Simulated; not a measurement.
Crystal: BaFeO3.

```
CELL_PARAMETERS angstrom
4.02000 0.00000 0.00000
0.00000 4.02000 0.00000
0.00000 0.00000 4.02000
ATOMIC_POSITIONS crystal
Ba 0.00000 0.00000 0.00000
Fe 0.50000 0.50000 0.50000
O 0.50000 0.00000 0.50000
O 0.00000 0.50000 0.50000
O 0.50000 0.50000 0.00000
```

Program: an electronic-structure code. Alike in all runs: potentials or basis built-in PAW; cell as given.

Order these runs on this cell by their pressure, lowest first.
A. level PBEsol; spin non-collinear, ferromagnetic start, SOC; k mesh 5 × 5 × 5; cutoff (eV) 420; smearing fermi-dirac 0.05 eV; points for each segment of the path 14
B. level r2SCAN; spin collinear, ferromagnetic start; k mesh 7 × 7 × 7; cutoff (eV) 500; smearing fermi-dirac 0.05 eV; points for each segment of the path 14
C. level LDA; spin collinear, ferromagnetic start; k mesh 7 × 7 × 7; cutoff (eV) 420; smearing gaussian 0.02 eV
D. level BLYP; spin collinear, ferromagnetic start; k mesh 7 × 7 × 7; cutoff (eV) 420; smearing fermi-dirac 0.05 eV; points for each segment of the path 14

C (-17.2 GPa), A (-12.6 GPa), B (-8.5 GPa), D (-0.6 GPa).

Caveats: a cell with one magnetic atom can't hold antiferromagnetic order, which such compounds often take; the PAW data sets come from PBE, with cores solved anew for the run's functional, which leaves a small shift of forces and pressure; the potentials were made for another functional, which shifts forces and pressure (some runs); so large a pressure means that the cell lies far from this level's equilibrium, or that cutoff or potentials fall short (some runs); the magnetic or orbital state may not be the lowest (some runs).

Not every run made on this cell is shown here.

Wall-clock times with 5 atoms in the input: LDA single point, 2.6 s; BLYP band structure, 8 s; r2SCAN band structure, 14 s; PBEsol band structure with spin-orbit coupling, 29 s. They ran on 2 threads of AMD EPYC 9R45 (Zen 5) or Intel Xeon Platinum 8488C (Sapphire Rapids). The times give a sense of scale, and aren't a controlled comparison. The hosts were shared, so the times are rough. The program was a development build.
